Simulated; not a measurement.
# BaN2: further runs on the relaxed cell

One table from this session's results is given with a row withheld; the runs are named, their logs left out.

Method: DFT PBEsol, scalar-relativistic, plane waves, PAW.

## The system as given

Symmetry: C2/c, No. 15, monoclinic system. Conventional cell: a = 7.053 Å, b = 4.356 Å, c = 7.175 Å, α = 90.00°, β = 104.81°, γ = 90.00°. Around Ba (site symmetry 2) lie 10 N at 2.61 to 3.01 Å. N (site symmetry 1) has 1 N at 1.22 Å in its first shell of neighbours.

As a file:

```
CELL_PARAMETERS angstrom
3.52663 -2.17810 -0.00210
3.52663 2.17810 -0.00210
-1.82986 0.00000 6.93795
ATOMIC_POSITIONS crystal
Ba 0.79620 0.20380 0.25000
Ba 0.20380 0.79620 0.75000
N 0.15274 0.44259 0.04533
N 0.55741 0.84726 0.45467
N 0.84726 0.55741 0.95467
N 0.44259 0.15274 0.54533
```

It is the result of an earlier relaxation at this level (volume 17.76 Å³/atom; gap on the mesh: none (metal)).

The first run:

input.yaml

```yaml
crystal:
  lattice:
    - [3.4910045561, -2.1560996336, -0.0020758575]
    - [3.4910045561, 2.1560996336, -0.0020758575]
    - [-1.8113778612, 0.0, 6.8678666348]
  atoms:
    - { symbol: Ba, position: [0.7961997415, 0.2038002585, 0.25] }
    - { symbol: Ba, position: [0.2038002585, 0.7961997415, 0.75] }
    - { symbol: "N", position: [0.1527366272, 0.4425870305, 0.0453297441] }
    - { symbol: "N", position: [0.5574129695, 0.8472633728, 0.4546702559] }
    - { symbol: "N", position: [0.8472633728, 0.5574129695, 0.9546702559] }
    - { symbol: "N", position: [0.4425870305, 0.1527366272, 0.5453297441] }
basis:
  ecutwfc: 420
kpoints:
  mp_grid: { grid: [10, 10, 6] }
hamiltonian:
  xc: pbesol
scf:
  occupations: { method: gaussian, width: 0.1 }
output:
  forces: true
  stress: true
  eigenvalues: true
relax:
  adjacent_minimum: "off"
  f_tol: 0.01
  max_steps: 30
  cell: { stress_tol: 0.1, fix: [volume] }
```

Launch:

```
> dft run input.yaml --threads 1 --pin off --max-ram 2560MiB --backend cpu --events-out ev --progress --plain --runs-dir out
```

Steps of the session up to this table: Point at V/V0 = 0.97; The cell scaled to 1.03 of its volume; Point at V/V0 = 0.94; The cell scaled to 1.06 of its volume; Volume × 0.91; Volume × 1.10; Volume × 0.88.

One of the session's tables, all rows but one given; the rest of the session is left out.

It belongs to the step «Equation of state». 

| volume (Å³/atom) | energy above the lowest point (meV/atom) | pressure (GPa) |
| --- | --- | --- |
| 15.630 | 59.7 | 10.21 |
| 16.163 | ? | ? |
| 16.696 | 13.0 | 4.19 |
| 17.229 | 3.0 | 1.90 |
| 17.762 | 0.0 | 0.00 |
| 18.294 | 2.7 | -1.58 |
| 18.827 | 10.2 | -2.86 |
| 19.538 | 26.0 | -4.20 |

**Question.** Estimate the row for volume (Å³/atom) = 16.163.

Worked estimate for «energy above the lowest point (meV/atom)». A straight line through the neighbours (15.630, 59.7) and (16.696, 13.0) gives 59.7 + (13.0 − 59.7) × (16.163 − 15.630) / (16.696 − 15.630) = 36.4; a parabola fitted to 3 rows on both sides gives 31.9.

As computed: energy above the lowest point (meV/atom): 31.3; pressure (GPa): 6.94. In «energy above the lowest point (meV/atom)» the line misses by +5.1 and the parabola by +0.6.

Caveats from the session: With holes in the anion's p shell and no spin polarisation, a magnetic state may well lie lower, so these values are doubtful.

Wall times with 6 atoms in the input, where recorded: PBEsol fixed-volume relaxation (7 runs), 1.8 to 3 min each; PBEsol cell relaxation, 2.5 min. They ran on one thread of Arm Neoverse V2. Each time covers all that its run computed. The hosts were shared, so the times are rough. The program was a development build.
